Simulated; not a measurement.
# Te under changes of volume

One of the cells (33.925 Å³/atom); the others are scaled copies at fixed shape and fractional positions:

```
Te
1.0
     4.45400    0.00000    0.00000
    -2.22700    3.85728    0.00000
     0.00000    0.00000    5.92400
Te
3
Direct
  0.73100 0.73100 0.00000
  0.00000 0.26900 0.66667
  0.26900 0.00000 0.33333
```

```yaml
Program: an electronic-structure code
Functional: r2SCAN
Potentials_or_basis: all-electron LAPW, scalar-relativistic
Cutoff: 215 eV (chosen from the basis error)
Basis_error_allowed: 0.002 eV/atom
k_mesh: 7 × 7 × 5
Occupations: fermi-dirac, width 0.05 eV
Spin: no spin polarisation
```

```tsv
volume (Å³/atom)	energy over the lowest point (meV/atom)	pressure (GPa)	gap on the mesh (eV)	largest force (eV/Å)
31.890	35.37	4.6	0.70	0.255
32.568	18.81	3.2	0.72	0.129
33.247	?	?	?	?
33.925	1.65	0.9	0.76	0.097
34.604	0.00	-0.1	0.78	0.198
35.282	2.32	-1.0	0.79	0.293
35.961	8.16	-1.8	0.80	0.381
```

What does the run at 33.247 Å³/atom give?

Energy over the lowest point 7.75 meV/atom; pressure 2.0 GPa; gap on the mesh 0.74 eV; largest force 0.012 eV/Å.

Worked out: A Birch-Murnaghan fit of order 3 (a polynomial in V^(-2/3)) to the other rows has its minimum at 34.54 Å³/atom with B0 = V·E''(V) = 48 GPa and B' = 4.7 at fixed shape and positions, which overstates the stiffness. It gives 7.75 meV/atom at 33.247 Å³/atom, against the run's 7.75, and -dE/dV = 2.0 GPa, against 2.0. A straight line through the other rows of the gap, of slope 0.86 eV per unit of ln V, gives 0.74 eV, against the run's 0.74.

Energies are extrapolated to zero smearing.

Caveats: spin-orbit coupling is left out, which moves the levels of the heavy elements; an odd mesh through Γ misses points on the zone boundary, where band edges often lie.

Run times: 7 timed runs behind this (r2SCAN single point; inputs of 3 atoms) took 20 to 31 s of wall time each (median 29 s), on 2 threads of AMD EPYC 7R43 (Zen 3). Launch command: `dft run input.yaml --threads 2 --pin off --max-ram 8192MiB --backend cpu --events-out ev --progress --plain --runs-dir out`. The hosts were shared, so the times are rough. The program was a development build.
